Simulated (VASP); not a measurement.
The system is HfRu.

```
Hf Ru
1.0
     3.23300    0.00000    0.00000
     0.00000    3.23300    0.00000
     0.00000    0.00000    3.23300
Hf Ru
1 1
Cartesian
  0.0000 0.0000 0.0000
  1.6165 1.6165 1.6165
```

- Program: VASP 6.6.1
- Task: single point
- Functional: PBE
- Potentials or basis: VASP PAW PBE potentials, release 64 (Hf_pv, Ru_pv)
- Cutoff: 520 eV
- k mesh: 8 × 8 × 8
- Occupations: fermi-dirac, width 0.05 eV
- Spin: no spin polarisation

On this cell: pressure 1.6 GPa; largest force zero by symmetry; band gap on the k mesh none (metal or under the smearing width).

The same run follows on a disturbed copy (atoms moved at random, drawn with an rms of 0.05 Å):

```
CELL_PARAMETERS angstrom
3.23300 0.00000 0.00000
0.00000 3.23300 0.00000
0.00000 0.00000 3.23300
ATOMIC_POSITIONS crystal
Hf 0.99472 0.98927 0.01370
Ru 0.49172 0.50262 0.49955
```

Q: What does the disturbed cell give?

A: The energy (extrapolated to zero smearing) moves by +6.7 meV/atom; pressure 1.9 GPa; largest force 0.420 eV/Å; band gap on the k mesh none (metal or under the smearing width).

Forces on the atoms (eV/Å):
```
Hf  -0.064  0.285 -0.302
Ru   0.064 -0.285  0.302
```

Stress tensor (GPa, compression positive):
```
 1.94 -0.03  0.03
-0.03  1.88 -0.12
 0.03 -0.12  1.87
```

Timing: of two timed runs behind this (PBE single point; inputs of 2 atoms), the shorter took 12 s of wall time and the longer 58 s, on one MPI rank of Intel Xeon Platinum 8559C (Emerald Rapids). Launch command: `mpirun -np 1 vasp_std > vasp.out`. The hosts were shared with other jobs, which can slow a run.
